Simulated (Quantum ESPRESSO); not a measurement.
## NiS under changes of volume

One of the cells (13.562 Å³/atom); the others are scaled copies at fixed shape and fractional positions:

```
Ni S
1.0
     3.42500    0.00000    0.00000
    -1.71250    2.96614    0.00000
     0.00000    0.00000    5.34000
Ni S
2 2
Cartesian
  0.0000 0.0000 2.6700
  0.0000 0.0000 0.0000
  1.7125 0.9887 4.0050
  0.0000 1.9774 1.3350
```

```yaml
Program: Quantum ESPRESSO 7.5
Functional: LDA
Potentials_or_basis: GBRV 1.5 LDA
Cutoff: 612 eV
Density_cutoff: 4898 eV
k_mesh: 9 × 9 × 5
Occupations: fermi-dirac, width 0.05 eV
Spin: collinear spin, ferromagnetic start
Starting_moments: "[1.0, 1.0, 0.0, 0.0] μB"
```

```csv
volume (Å³/atom),energy over the lowest point (meV/atom),pressure (GPa)
12.749,0.00,-4.3
13.020,9.55,-7.2
13.291,23.99,-10.0
13.562,42.73,-12.3
13.834,65.29,-14.5
14.105,91.16,-16.3
14.376,?,?
```

What does the run at 14.376 Å³/atom give?

Energy over the lowest point 120.01 meV/atom; pressure -17.9 GPa.

Worked out: A Birch-Murnaghan fit of order 3 (a polynomial in V^(-2/3)) to the other rows has its minimum at 12.43 Å³/atom, just outside them, with B0 = V·E''(V) = 173 GPa and B' = 4.8 at fixed shape and positions, which overstates the stiffness. It gives 119.93 meV/atom at 14.376 Å³/atom, against the run's 120.01, and -dE/dV = -17.8 GPa, against -17.9.

Energies are extrapolated to zero smearing.

Cost: 7 timed runs behind this (LDA single point; inputs of 4 atoms) took 91 to 99 s of wall time each (median 97 s), on 2 MPI ranks of Arm Neoverse V1. Launch command: `OMP_NUM_THREADS=1 mpirun -n 2 pw.x -nk 2 -in pw.in > pw.out`. The hosts were shared with other jobs.
